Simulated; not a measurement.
## Ti2O: how the energy converges with the cutoff

Ti2O, P1, a = 2.944 Å, b = 2.921 Å, c = 4.708 Å, α, β, γ = 88.5°, 91.8°, 119.5°. The program: PBE, PAW, cutoff varied, Γ-centred 12×12×6 mesh on 3 atoms, Gaussian smearing 0.10 eV; no spin polarisation. Single points at one geometry with displaced atoms, the cutoff alone changed; ΔE is the energy at zero smearing over the run at 600 eV. The runs up to 350 eV lie under the cutoff recommended for these PAW datasets.

```tsv
cutoff (eV)	ΔE (meV/atom)
200	5583.59
250	1314.84
300	244.40
350	36.95
420	?
```

**Question.** Assume ΔE falls exponentially with the cutoff, fit y = ln ΔE against x, the cutoff in eV, to the other rows, and predict the missing value.

**Answer.** y = 8.628, 7.181, 5.499, 3.610. Means x = 275.0, y = 6.2295; Σ(Δx)² = 12500, ΣΔxΔy = -418.4; the slope is their ratio. y = 15.43 − 0.03347 x, a factor of ten per 69 eV. At 420 eV this gives ΔE = 3.95 meV/atom. The run gave 3.27, a ratio of 1.21. Between neighbouring rows the decay runs from a factor of ten per 61 eV to one per 80 eV, so one exponential is only a rough guide.

Cost: 6 runs of about 3.3 core-minutes in all, on Intel Xeon Processor @ 2.50GHz (Skylake/Cascade Lake) (shared hosts).